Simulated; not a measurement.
**Calculated gradients around a point defect for Al2O3 with Ti replacing Al**

Defect: Ti replacing Al, cell charge +1, 40 atoms; a supercell of Al2O3 (corundum type, R-3c) built from a refined structure from the COD, with the ions relaxed around the defect (PBE).

```cif
data_TiAl15O24
_symmetry_space_group_name_H-M 'R3:H'
_symmetry_Int_Tables_number 146
_cell_length_a 9.5210
_cell_length_b 9.5210
_cell_length_c 12.9956
_cell_angle_alpha 90.000
_cell_angle_beta 90.000
_cell_angle_gamma 120.000
loop_
_atom_site_label
_atom_site_type_symbol
_atom_site_symmetry_multiplicity
_atom_site_Wyckoff_symbol
_atom_site_fract_x
_atom_site_fract_y
_atom_site_fract_z
Ti Ti 3 a 0.0000 0.0000 0.3561
Al2 Al 9 b 0.1659 0.8342 0.6862
Al5 Al 3 a 0.0000 0.0000 0.1446
Al6 Al 9 b 0.1669 0.8292 0.4833
Al9 Al 3 a 0.0000 0.0000 0.6477
Al10 Al 9 b 0.8300 0.1697 0.3133
Al13 Al 3 a 0.0000 0.0000 0.8509
Al14 Al 9 b 0.8322 0.1674 0.5197
O17 O 9 b 0.8200 0.9870 0.5826
O18 O 9 b 0.3183 0.4871 0.5833
O19 O 9 b 0.1569 0.1525 0.2481
O20 O 9 b 0.3199 0.9872 0.5838
O29 O 9 b 0.1827 0.0113 0.4172
O30 O 9 b 0.6803 0.5138 0.4165
O31 O 9 b 0.8472 0.8471 0.7501
O32 O 9 b 0.6817 0.0142 0.4161
```

One atom of each set is listed; the run and its k-mesh use a cell of 40 atoms with edges of 7.00, 7.00, 7.00 Å.

Computed with an electronic-structure code: DFT, PBE, plane waves and PAW (field gradients read without the response of the frozen cores, which leaves them typically 4 to 6 % off), scalar-relativistic, 420 eV cutoff, Γ-centred 4×4×4 k-points, Fermi–Dirac smearing 0.01 eV, cell charge +1.

V_zz is the principal component of the electric field gradient with the largest magnitude, η = (V_xx − V_yy)/V_zz and C_Q = eQV_zz/h.

Moments used: Q(47Ti) = 302.0 mb; Q(17O) = -25.58 mb; Q(27Al) = 146.6 mb.

Question: List the sites by distance from the defect with their parameters.

Answer: The run is not spin-polarised.

```json
{"site": "Ti", "atoms alike": "1", "distance (Å)": "0.00", "to the next image (Å)": "7.00", "V_zz (10²¹ V/m²)": "2.71", "η": "0.00", "C_Q (MHz)": "19.8"}
{"site": "O29", "atoms alike": "3", "distance (Å)": "1.87", "to the next image (Å)": "5.39", "V_zz (10²¹ V/m²)": "-3.34", "η": "0.67", "C_Q (MHz)": "2.07"}
{"site": "O19", "atoms alike": "3", "distance (Å)": "2.03", "to the next image (Å)": "5.21", "V_zz (10²¹ V/m²)": "-4.14", "η": "0.30", "C_Q (MHz)": "2.56"}
{"site": "Al5", "atoms alike": "1", "distance (Å)": "2.75", "to the next image (Å)": "5.72", "V_zz (10²¹ V/m²)": "1.00", "η": "0.00", "C_Q (MHz)": "3.55"}
{"site": "Al10", "atoms alike": "3", "distance (Å)": "2.86", "to the next image (Å)": "5.58", "V_zz (10²¹ V/m²)": "0.71", "η": "0.70", "C_Q (MHz)": "2.52"}
{"site": "O32", "atoms alike": "3", "distance (Å)": "3.20", "to the next image (Å)": "4.72", "V_zz (10²¹ V/m²)": "-4.04", "η": "0.44", "C_Q (MHz)": "2.50"}
{"site": "O18", "atoms alike": "3", "distance (Å)": "4.46", "to the next image (Å)": "5.03", "V_zz (10²¹ V/m²)": "-3.86", "η": "0.49", "C_Q (MHz)": "2.39"}
{"site": "Al13", "atoms alike": "1", "distance (Å)": "5.88", "to the next image (Å)": "5.88", "V_zz (10²¹ V/m²)": "0.47", "η": "0.00", "C_Q (MHz)": "1.67"}
```

The nearest sites are listed, then the nearest (where missing) and the farthest of each element: 8 of 16 sites, with |V_zz| up to 4.02 on the others.

In the pure host the sites of Al and O aren't cubic and carry a gradient already, which isn't given here, so their values aren't the defect's effect alone.

The impurity has 6 O at 1.87–2.03 Å.

The defect repeats with the cell of 40 atoms, so it feels its images. Al13 lies about as near to a second image as to the first, so V_zz and η there (zeros too) aren't those beside a lone defect. The relaxation keeps the site symmetry 3 of the start, so the impurity can move only along its axis; a start off the site could end lower. A uniform background compensates the cell's charge. The cell keeps the host's lattice, and with the defect in it the PBE pressure is 13 GPa (in a charged cell this depends on the convention for the mean potential).

Cost: the run behind this (40 atoms in its input) took 54 s (wall time) on 4 threads of Intel Xeon Platinum 8488C (Sapphire Rapids), with a peak memory of 1.7 GiB. The command was `dft run input.yaml --threads 4 --pin off --max-ram 8192MiB --backend cpu --events-out ev --progress --plain --runs-dir out`. The machine was shared, and the program was a development build.
